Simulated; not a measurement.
A plane-wave DFT run (scalar-relativistic PAW potentials unless the input names others): input and command.

```yaml
crystal:
  lattice:
    - [3.8597823604, 0.0, 0.0]
    - [0.0, 3.9562769194, 0.0]
    - [0.0, 0.0, 5.4997241132]
  atoms:
    - { symbol: "Y", position: [0.5, 0.0, 0.7095573137] }
    - { symbol: "Y", position: [0.0, 0.5, 0.2904426863] }
    - { symbol: O, position: [0.0, 0.0, 0.5] }
    - { symbol: O, position: [0.5, 0.5, 0.5] }
    - { symbol: F, position: [0.5, 0.5, 0.0] }
    - { symbol: F, position: [0.0, 0.0, 0.0] }
basis:
  ecutwfc: 420
kpoints:
  mp_grid: { grid: [0, 6, 4] }
hamiltonian:
  xc: pbe
scf:
  occupations: { method: gaussian, width: 0.05 }
  max_iter: 80
output:
  forces: true
  eigenvalues: true
  stress: true
```

```bash
dft run input.yaml --threads 1 --pin off --max-ram 2560MiB --backend cpu --events-out ev --progress --plain --runs-dir out
```

Question: Will this input run?

Answer: The program refuses it, because of a mesh with a zero (kpoints.mp_grid.grid: [6, 6, 4] → [0, 6, 4]). With the sound run's settings it is accepted.

Abridged log:
```
Error: invalid value for `kpoints.mp_grid.grid`: each dimension must be in 1..=255
```